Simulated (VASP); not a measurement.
# HfO2 (Fm-3m) in VASP: single point with PBE

Aim: the single point of HfO2 with PBE.

Everything below comes from runs of VASP 6.6.1. Logs are shortened: lines on timing, memory, paths and dates and some standing lists are left out, and cuts for length are marked.

**1. The crystal as given**

The structure is cubic, space group Fm-3m (No. 225). Conventional cell: a = 5.153 Å, b = 5.153 Å, c = 5.153 Å, α = 90.00°, β = 90.00°, γ = 90.00°. Hf (site symmetry m-3m) is surrounded by 8 O at 2.23 Å. O (site symmetry -43m) has 4 Hf at 2.23 Å as nearest neighbours.

Measurements of this composition are mostly on another form, of space group No. 14.

**2. Single point, PBE**

INCAR

```
  PREC = Accurate
  ENCUT = 520
  EDIFF = 1E-6
  ISMEAR = -1
  SIGMA = 0.1
  LREAL = False
  LASPH = True
  NELM = 60
  ALGO = Normal
  ISIF = 2
  LWAVE = False
  LCHARG = False
  GGA = PE
  NBANDS = 18
```

KPOINTS

```
regular mesh
0
Gamma
  9 9 9
```

POSCAR

```
HfO2
1.0
    0.0000000000      2.5762750000      2.5762750000
    2.5762750000      0.0000000000      2.5762750000
    2.5762750000      2.5762750000      0.0000000000
Hf O
1 2
Direct
    0.0000000000      0.0000000000      0.0000000000
    0.2500000000      0.2500000000      0.2500000000
    0.7500000000      0.7500000000      0.7500000000
```

Potentials or basis: VASP PAW PBE potentials, release 64 (Hf_pv, O).

On the command line:

```
$ cat potpaw_PBE.64/Hf_pv/POTCAR potpaw_PBE.64/O/POTCAR > POTCAR
$ mpirun -np 1 vasp_std > vasp.out
```

OUTCAR:

```text
PREC = Accurate
   ENCUT = 520
   EDIFF = 1E-6
   ISMEAR = -1
   LREAL = False
   LASPH = True
   NELM = 60
   ISIF = 2
   GGA = PE

 ion  position               nearest neighbor table
   1  0.000  0.000  0.000-   3 2.23   3 2.23   3 2.23   2 2.23   3 2.23   2 2.23   2 2.23   2 2.23

   2  0.250  0.250  0.250-   1 2.23   1 2.23   1 2.23   1 2.23
   3  0.750  0.750  0.750-   1 2.23   1 2.23   1 2.23   1 2.23

  LATTYP: Found a face centered cubic cell.
 ALAT       =     5.1525500000

  Lattice vectors:

 A1 = (   0.0000000000,   2.5762750000,   2.5762750000)
 A2 = (   2.5762750000,   0.0000000000,   2.5762750000)
 A3 = (   2.5762750000,   2.5762750000,   0.0000000000)

Analysis of symmetry for initial positions (statically):
=====================================================================
 Subroutine PRICEL returns:
 Original cell was already a primitive cell.

 Routine SETGRP: Setting up the symmetry group for a
 face centered cubic supercell.

 Subroutine GETGRP returns: Found 48 space group operations
 (whereof 48 operations were pure point group operations)
 out of a pool of 48 trial point group operations.

The static configuration has the point symmetry O_h .

Analysis of symmetry for dynamics (positions and initial velocities):
=====================================================================
 Subroutine PRICEL returns:
 Original cell was already a primitive cell.

 Routine SETGRP: Setting up the symmetry group for a
 face centered cubic supercell.

 Subroutine GETGRP returns: Found 48 space group operations
 (whereof 48 operations were pure point group operations)
 out of a pool of 48 trial point group operations.

The dynamic configuration has the point symmetry O_h .

 Subroutine INISYM returns: Found 48 space group operations
 (whereof 48 operations are pure point group operations),
 and found     1 'primitive' translations

----------------------------------------------------------------------------------------

                                     Primitive cell

  volume of cell :      34.1985

  direct lattice vectors                    reciprocal lattice vectors
     0.000000000  2.576275000  2.576275000    -0.194078660  0.194078660  0.194078660
     2.576275000  0.000000000  2.576275000     0.194078660 -0.194078660  0.194078660
     2.576275000  2.576275000  0.000000000     0.194078660  0.194078660 -0.194078660

  length of vectors
     3.643403045  3.643403045  3.643403045     0.336154100  0.336154100  0.336154100

  position of ions in fractional coordinates (direct lattice)
     0.000000000  0.000000000  0.000000000
     0.250000000  0.250000000  0.250000000
     0.750000000  0.750000000  0.750000000

  ion indices of the primitive-cell ions
   primitive index   ion index
                 1           1
                 2           2
                 3           3

----------------------------------------------------------------------------------------

 KPOINTS: regular mesh

Automatic generation of k-mesh.
 Grid dimensions read from file:
 generate k-points for:    9    9    9

 Generating k-lattice:

  Cartesian coordinates                     Fractional coordinates (reciprocal lattice)
    -0.021564296  0.021564296  0.021564296     0.111111111  0.000000000  0.000000000
     0.021564296 -0.021564296  0.021564296     0.000000000  0.111111111  0.000000000
     0.021564296  0.021564296 -0.021564296     0.000000000  0.000000000  0.111111111

  Length of vectors
     0.037350456  0.037350456  0.037350456

  Shift w.r.t. Gamma in fractional coordinates (k-lattice)
     0.000000000  0.000000000  0.000000000

 Subroutine IBZKPT returns following result:
 ===========================================

 Found     35 irreducible k-points:

 Following reciprocal coordinates:
            Coordinates               Weight
  0.000000  0.000000  0.000000      1.000000
  0.111111  0.000000  0.000000      8.000000
  0.222222  0.000000  0.000000      8.000000
  0.333333  0.000000  0.000000      8.000000
  0.444444  0.000000  0.000000      8.000000
  0.111111  0.111111  0.000000      6.000000
[... 16 lines left out ...]
 -0.333333  0.333333  0.000000     12.000000
  0.444444  0.444444  0.000000      6.000000
 [... further k-points ...]
   k-points           NKPTS =     35   k-points in BZ     NKDIM =     35   number of bands    NBANDS=     18
   number of dos      NEDOS =    301   number of ions     NIONS =      3
   total plane-waves  NPLWV =  21952
   dimension x,y,z NGX =    28 NGY =   28 NGZ =   28
   dimension x,y,z NGXF=    56 NGYF=   56 NGZF=   56
   ions per type =               1   2
   NGX,Y,Z   is equivalent  to a cutoff of  12.78, 12.78, 12.78 a.u.
   NGXF,Y,Z  is equivalent  to a cutoff of  25.55, 25.55, 25.55 a.u.
 SYSTEM =  unknown system
   PREC   = accura    normal or accurate (medium, high low for compatibility)
   ISTART =      0    job   : 0-new  1-cont  2-samecut
   ICHARG =      2    charge: 1-file 2-atom 10-const
   ISPIN  =      1    spin polarized calculation?
   LNONCOLLINEAR =      F non collinear calculations
   LSORBIT =      F    spin-orbit coupling
   LASPH  =      T    aspherical Exc in radial PAW
   ENCUT  =  520.0 eV  38.22 Ry    6.18 a.u.   6.77  6.77  6.77*2*pi/ulx,y,z
   NELM   =     60;   NELMIN=  2; NELMDL= -5     # of ELM steps
   EDIFF  = 0.1E-05   stopping-criterion for ELM
   LREAL  =      F    real-space projection
   EDIFFG = 0.1E-04   stopping-criterion for IOM
   NSW    =      0    number of steps for IOM
   IBRION =     -1    ionic relax: 0-MD 1-quasi-New 2-CG
   NFREE  =      0    steps in history (QN), initial steepest desc. (CG)
   ISIF   =      2    stress and relaxation
   ISYM   =      2    0-nonsym 1-usesym 2-fastsym
   POTIM  = 0.5000    time-step for ionic-motion
   TEBEG  =    0.0;   TEEND  =   0.0 temperature during run
   PSTRESS=    0.0 pullay stress
   NELECT =      22.0000    total number of electrons
   NUPDOWN=      -1.0000    fix difference up-down
   EMIN   =  10.00;   EMAX   =-10.00  energy-range for DOS
   EFERMI =   0.00;   METHOD = LEGACY
   ISMEAR =    -1;   SIGMA  =   0.10  broadening in eV -4-tet -1-fermi 0-gaus
   EFERMI_NEDOS =   21; number of points for ismear=-14 and -15
   IALGO  =     38    algorithm
   IMIX   =      4    mixing-type and parameters
     AMIX     =   0.40;   BMIX     =  1.00
     AMIX_MAG =   1.60;   BMIX_MAG =  1.00
  volume/ion in A,a.u.               =      11.40        76.93
  Fermi-wavevector in a.u.,A,eV,Ry     =   1.413232  2.670622 27.173897  1.997225
  Thomas-Fermi vector in A             =   2.534899
   LORBIT       =      0    0 simple, 1 ext, 2 COOP (PROOUT), +10 PAW based schemes
   GGA     = PE    functional components
   LHFCALC =     F    Hartree Fock is set to
   AEXX    =    0.0000 exact exchange contribution
   IVDW    =     0    specifies the selected vdW correction
   LEPSILON=     F    determine dielectric tensor
   LRPA    =     F    only Hartree local field effects (RPA)
 non-spin polarized calculation
  energy-cutoff  :      520.00
  volume of cell :       34.20
 maximum number of plane-waves:       941
   NGX = 13   NGY = 13   NGZ = 13

 number of electron      21.9999995 magnetization

 Free energy of the ion-electron system (eV)
  ---------------------------------------------------
  ext. energy  EPLUGINS =         0.00000000
  ---------------------------------------------------
  free energy    TOTEN  =       -30.19559954 eV

  energy without entropy =      -30.19559953  energy(sigma->0) =      -30.19559953

 E-fermi :   5.7110     XC(G=0): -11.5816

 val. band max:        3.8240611021   @ k =  -0.4444   0.4444   0.0000
 cond. band min:       7.5953216241   @ k =   0.4444   0.4444   0.0000
 fundamental gap:      3.7712605220
 Fermi energy:         5.7110015340

 k-point     1 :       0.0000    0.0000    0.0000
  band No.  band energies     occupation
      1     -26.0417      2.00000
      2     -26.0417      2.00000
      3     -26.0417      2.00000
      4     -14.5633      2.00000
      5     -11.7685      2.00000
      6      -1.1803      2.00000
[... 10 lines left out ...]
     17      13.6939      0.00000
     18      17.1430      0.00000

 k-point     2 :       0.1111    0.0000    0.0000
  band No.  band energies     occupation
      1     -26.0840      2.00000
      2     -26.0464      2.00000
      3     -26.0464      2.00000
      4     -14.4161      2.00000
      5     -11.8889      2.00000
      6      -1.0674      2.00000
[... 10 lines left out ...]
     17      13.5017      0.00000
     18      17.0494      0.00000

 k-point     3 :       0.2222    0.0000    0.0000
  band No.  band energies     occupation
      1     -26.1883      2.00000
      2     -26.0583      2.00000
      3     -26.0583      2.00000
      4     -14.0432      2.00000
      5     -12.1628      2.00000
      6      -0.7741      2.00000
[... 10 lines left out ...]
     17      13.1119      0.00000
     18      16.2853      0.00000

 k-point     4 :       0.3333    0.0000    0.0000
  band No.  band energies     occupation
      1     -26.3025      2.00000
      2     -26.0718      2.00000
      3     -26.0718      2.00000
      4     -13.6381      2.00000
      5     -12.4019      2.00000
      6      -0.4337      2.00000
[... 375 lines left out ...]
      4     -12.9011      2.00000
      5     -12.7210      2.00000
      6      -1.6813      2.00000
[... 10 lines left out ...]
     17      15.7242      0.00000
     18      16.8943      0.00000

 k-point    23 :      -0.3333    0.3333    0.0000
  band No.  band energies     occupation
      1     -26.2846      2.00000
      2     -26.2622      2.00000
      3     -26.1089      2.00000
      4     -12.9462      2.00000
      5     -12.7072      2.00000
      6      -1.2940      2.00000
[... 10 lines left out ...]
     17      15.5221      0.00000
     18      16.6861      0.00000

 k-point    24 :       0.4444    0.4444    0.0000
  band No.  band energies     occupation
      1     -26.3938      2.00000
      2     -26.1375      2.00000
      3     -26.1375      2.00000
      4     -12.8946      2.00000
      5     -12.7215      2.00000
      6      -2.1594      2.00000
[... 10 lines left out ...]
     17      15.4148      0.00000
     18      17.0403      0.00000

 [... further k-points ...]

------------------------ aborting loop because EDIFF is reached ----------------------------------------

  FORCE on cell =-STRESS in cart. coord.  units (eV):
  Direction    XX          YY          ZZ          XY          YZ          ZX
  --------------------------------------------------------------------------------------
  -------------------------------------------------------------------------------------
  Total       -2.2886390     -2.2886390     -2.2886390      0.0000000      0.0000000     -0.0000000
  in kB     -107.2213404   -107.2213404   -107.2213404      0.0000000      0.0000000     -0.0000000
  external PRESSURE =    -107.2213404 kB  Pullay stress =       0.0000000 kB

 VOLUME and BASIS-vectors are now :
 -----------------------------------------------------------------------------
  energy-cutoff  :      520.00
  volume of cell :       34.20
      direct lattice vectors                 reciprocal lattice vectors
     0.000000000  2.576275000  2.576275000    -0.194078660  0.194078660  0.194078660
     2.576275000  0.000000000  2.576275000     0.194078660 -0.194078660  0.194078660
     2.576275000  2.576275000  0.000000000     0.194078660  0.194078660 -0.194078660

 POSITION                                       TOTAL-FORCE (eV/Angst)
 -----------------------------------------------------------------------------------
      0.00000      0.00000      0.00000        -0.000000      0.000000      0.000000
      1.28814      1.28814      1.28814         0.000000      0.000000     -0.000000
      3.86441      3.86441      3.86441        -0.000000     -0.000000      0.000000
 -----------------------------------------------------------------------------------
    total drift:                                0.000000      0.000000      0.000000

  FREE ENERGIE OF THE ION-ELECTRON SYSTEM (eV)
  ---------------------------------------------------
  free  energy   TOTEN  =       -30.1955995353 eV

  energy  without entropy=      -30.1955995338  energy(sigma->0) =      -30.19559953
```

Run time: 9.5 s. Hardware: 1 thread of Intel Xeon 6975P-C (Granite Rapids), shared host; peak memory 0.17 GiB.

Results:

```yaml
Free_energy: -30.1956 eV
Pressure: -10.7 GPa
Band_gap_on_the_k_mesh: 3.77 eV, indirect (least direct gap 3.88 eV)
```

Levels at points of the mesh, in eV from the valence-band top:
| k point | band 8 | band 9 | band 10 | band 11 | band 12 | band 13 | band 14 | band 15 |
| --- | --- | --- | --- | --- | --- | --- | --- | --- |
| (0.00, 0.00, 0.00) | -5.00 | -0.54 | -0.54 | -0.54 | 3.81 | 3.81 | 5.50 | 9.87 |

Caveat: spin-orbit coupling is left out, which moves the levels of the heavy elements; an odd mesh through Γ misses points on the zone boundary, where band edges often lie.
